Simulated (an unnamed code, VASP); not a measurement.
# Ge32H (neutral bond-centred H (muonium) in Ge): VASP beside the unnamed code, part 2 of 2

Aim: how closely do two programs agree when they are given the same cell, functional and k mesh? Of the first pair: The structure shown is the start of the unnamed-code relaxation below; VASP solves that cell, so the two are compared at the walk's first step.

VASP 6.6.1 and the unnamed code.

So far. Step 3 (VASP: single point, PBE, start cell, pair 1): The run ends at a pressure of 0.86 GPa, with forces up to 0.96 eV/Å.

## (4) Differences

Known differences besides the potentials themselves: VASP starts from the moments at which the unnamed code ended; the cutoff is 420 eV in the unnamed code and 410 eV in VASP (PREC = Accurate, projectors in real space). Total energies have different zeros and are not compared.

Forces on 7 of the 33 atoms, those with the largest forces and the largest differences (eV/Å; atoms numbered as in POSCAR):

```
atom         unnamed x, y, z            VASP x, y, z
 Ge2  -0.229, -0.230, -0.547  -0.226, -0.230, -0.547
 Ge7    0.460, 0.203, -0.363    0.459, 0.200, -0.361
 Ge8    0.275, -0.340, 0.175    0.275, -0.339, 0.172
Ge11  -0.056, -0.583, -0.050  -0.054, -0.583, -0.050
Ge26   -0.555, 0.508, -0.603   -0.553, 0.507, -0.599
Ge27   -0.395, -0.125, 0.383   -0.394, -0.122, 0.382
Ge32     0.547, 0.692, 0.399     0.543, 0.690, 0.397
```

The forces differ by 1.1 meV/Å r.m.s., which is 0.4 % of the r.m.s. force of 0.238 eV/Å (both taken over all components). Moments aren't recorded for both runs of this pair, so they may hold unlike magnetic states.

## (5) the unnamed code: relaxation, PBE

This run makes the geometry at which the two programs are then compared.

The structure compared here is the end of the unnamed-code relaxation.

This is the run of step 2 again, met here at its other cell.

## (6) VASP: single point, PBE, relaxed atoms in a fixed cell, pair 2

The same cell, functional, mesh and smearing now go to VASP, with its own data sets.

INCAR reads:

```
SYSTEM = Ge32H
PREC = Accurate
ENCUT = 410
EDIFF = 1E-06
NELM = 200
ISMEAR = -1
SIGMA = 0.01
LREAL = Auto
ALGO = Normal
GGA = PE
NBANDS = 260
ISPIN = 2
MAGMOM = 0.01 0 0.01 0.02 0.01 0.01 0 0 0.01 0.01 0.02 0.01 0.01 0.02 0.02 0.01 0.01 0.01 0.02 0.02 0.01 0.01 0.02 0.01 0.01 0 0 0.01 0.01 0.02 0.01 0 0.01
LORBIT = 11
LWAVE = .FALSE.
LCHARG = .FALSE.
ISIF = 2
ISYM = 0
NUPDOWN = 1
LASPH = .TRUE.
GGA_COMPAT = .FALSE.
```

POSCAR reads:

```
Ge32H
1.0
   -5.7673365600      5.7673365600      5.7673365600
    5.7673365600     -5.7673365600      5.7673365600
    5.7673365600      5.7673365600     -5.7673365600
Ge H
32 1
Direct
    0.9985387501      0.0003864995      0.4992081933
    0.9891879242      0.2433586907      0.2427311512
    0.9987691204      0.5000070580      0.9992679414
    0.0045823369      0.7515575852      0.7508957946
    0.2499364227      0.9993776213      0.2476480180
    0.2498603202      0.2485801545      0.9989160606
    0.2463907880      0.5000102016      0.7556436173
    0.2456179203      0.7566123145      0.4993261520
    0.4982833979      0.9997076158      0.9988702878
    0.5012686633      0.2508281296      0.7508315498
    0.5458615167      0.5000298992      0.4990282245
    0.5013227694      0.7513786961      0.2503431007
    0.7505470225      0.0005593349      0.7482571179
    0.7528677475      0.2484738609      0.4992780571
    0.7534551864      0.4999931717      0.2473148170
    0.7503250329      0.7491136938      0.9999247220
    0.9996547224      0.9994663319      0.2501836452
    0.9994836070      0.2510359751      0.9988652545
    0.9971747797      0.4999760630      0.7506505913
    0.9966223538      0.7517945801      0.4992836617
    0.2515492252      0.0002081339      0.9993545956
    0.2485499279      0.2484202274      0.7484128470
    0.2045982180      0.5000036573      0.4990049886
    0.2484728754      0.7489473141      0.2478293427
    0.5001347731      0.0004119820      0.7506149677
    0.5037243418      0.2435079326      0.4993491281
    0.5044922330      0.4999539946      0.2425008979
    0.5000485554      0.7516034185      0.0000023849
    0.7512349224      0.9998351182      0.4991578835
    0.7450154303      0.2482496185      0.2475375520
    0.7515191024      0.5000123313      0.9986954856
    0.7604595570      0.7565429481      0.7558874143
    0.3745652197      0.5003712331      0.4973248312
```

KPOINTS reads:

```
Points of the shifted mesh
1
Reciprocal
 0.2500000000  0.2500000000  0.2500000000 1
```

Potentials, in the order of the species: Ge_d and H (PBE family, release 64).

The run is started by

```sh
$ mpirun -np 4 vasp_std
```

Numbers of over 12 decimals in the logs are rounded to 6 here.

Output:

```text
[... set-up lines as in an earlier step ...]
 entering main loop
       N       E                     dE             d eps       ncg     rms          rms(c)
DAV:   1     0.712535386339E+04    0.71254E+04   -0.15649E+05  1104   0.418E+03
DAV:   2     0.149058640026E+04   -0.56348E+04   -0.54792E+04  1048   0.101E+03
DAV:   3     0.874967751697E+02   -0.14031E+04   -0.13381E+04  1064   0.280E+02
DAV:   4    -0.128903160388E+03   -0.21640E+03   -0.20346E+03  1168   0.110E+02
[...]
DAV:  15    -0.143127891157E+03   -0.57840E-05   -0.33418E-05  1280   0.766E-02    0.427E-03
DAV:  16    -0.143127896303E+03   -0.51456E-05   -0.31057E-05  1176   0.243E-02    0.234E-03
DAV:  17    -0.143127896847E+03   -0.54475E-06   -0.43980E-06   944   0.232E-02
   1 F= -.14312790E+03 E0= -.14312790E+03  d E =-.255777E-06  mag=     1.0000
```

OUTCAR, selected parts (step 6):

```text
  Total        3.9446301      3.9484850      3.9457932     -0.7987599      0.7978872     -0.7876804
  in kB        8.2362777      8.2443268      8.2387063     -1.6677884      1.6659662     -1.6446547
  external PRESSURE =       8.2397703 kB  Pullay stress =       0.0000000 kB

 POSITION                                       TOTAL-FORCE (eV/Angst)
 -----------------------------------------------------------------------------------
     -2.87758      8.63578      2.88204        -0.000332      0.000049     -0.001978
     -2.90154      5.70136      5.70860         0.003110      0.001056      0.002274
      2.88659      8.63964      2.88083        -0.001234     -0.002216      0.001178
      8.63873      0.02261      0.03024        -0.001583      0.000738      0.005578
      5.75055     -2.89401      5.77695         0.002598     -0.003877     -0.000347
      5.75370      5.76847     -2.88641        -0.002504     -0.000593      0.000161
      5.82076      2.89534     -0.05331         0.002989     -0.011432     -0.005794
      5.82686     -0.06729      2.90042        -0.006473      0.002290     -0.000052
      8.65270      2.86894      2.87860         0.000331      0.000075      0.001622
      2.88592      5.77467      0.00730         0.002794     -0.001719      0.004761
      2.61374      3.14239      3.15394         0.005249     -0.001197     -0.001557
      2.88597      0.00166      5.78094         0.001985     -0.002145     -0.000444
     -0.00998      8.64088      0.01643         0.000458     -0.003633     -0.002021
     -0.02950      5.78851      2.89557        -0.004273      0.002506      0.000201
[...]
-----------------------------------------------------------------------------------
    total drift:                                0.000251     -0.001919     -0.000240

  FREE ENERGIE OF THE ION-ELECTRON SYSTEM (eV)
  ---------------------------------------------------
  free  energy   TOTEN  =      -143.1278968473 eV

  energy  without entropy=     -143.1278965915  energy(sigma->0) =     -143.12789672

 magnetization (x)
# of ion       s       p       d       tot
------------------------------------------
    1        0.010   0.006   0.001   0.017
    2        0.005  -0.001   0.002   0.006
    3        0.010   0.006   0.001   0.017
    4        0.020   0.001   0.001   0.023
    5        0.003   0.003   0.000   0.006
    6        0.003   0.003   0.000   0.006
    7        0.005  -0.001   0.002   0.006
    8        0.005  -0.001   0.002   0.006
    9        0.010   0.006   0.001   0.017
   10        0.003   0.003   0.000   0.006
   11        0.013   0.095   0.000   0.108
   12        0.003   0.003   0.000   0.006
   13        0.003   0.003   0.000   0.006
[...]
--------------------------------------------------
tot          0.262   0.272   0.030   0.564

[... 1 part as in an earlier step ...]

[... 2 further parts left out ...]
[key lines of the parts left out:]
E-fermi :   3.9357
```

The run ends at a pressure of 0.82 GPa, with forces up to 0.013 eV/Å.

## (7) Side by side

What differs besides the data sets and the points named for the pairs above, as far as they apply: site moments are counted in spheres of each program's own size. Total energies have different zeros and are not compared.

The two programs side by side:

| quantity | unnamed code | VASP | difference |
| --- | --- | --- | --- |
| total moment, fixed by the input (μB) | 1.00 | 1.00 | 0.00 |
| moment on Ge11 (μB) | 0.02 | 0.11 | -0.08 |
| moment on Ge23 (μB) | 0.02 | 0.11 | -0.08 |

The largest component of a force difference here is 3 meV/Å.

## (8) Results

```json
{"r.m.s. force difference (single point, PBE, start cell, pair 1)": "0.44 % of the r.m.s. force", "difference in moment on Ge11 (single point, PBE, relaxed atoms in a fixed cell, pair 2)": "-0.085 μB"}
```

In words: The r.m.s. force difference is 0.44 % of the r.m.s. force (single point, PBE, start cell, pair 1), within the 3 % picked in this series as the mark of a large difference. Such differences can come from data sets, numerical settings and the points named under the comparisons, not from the functional's error against experiment.

[Lines on the potential files, build, host, timing and source positions are cut from VASP's logs without a mark.]

[Logs are printed without paths, hosts, clocks, repeated set-up lines and the standing remarks that a program may print on its own settings, such as how far it seeks lower states.]

[Hosts, paths, dates, database ids (printed as entryN), source tags and the programs' standing remarks are cut or masked in the printed files.]

[VASP runs that did not converge can be left out without a line of their own.]
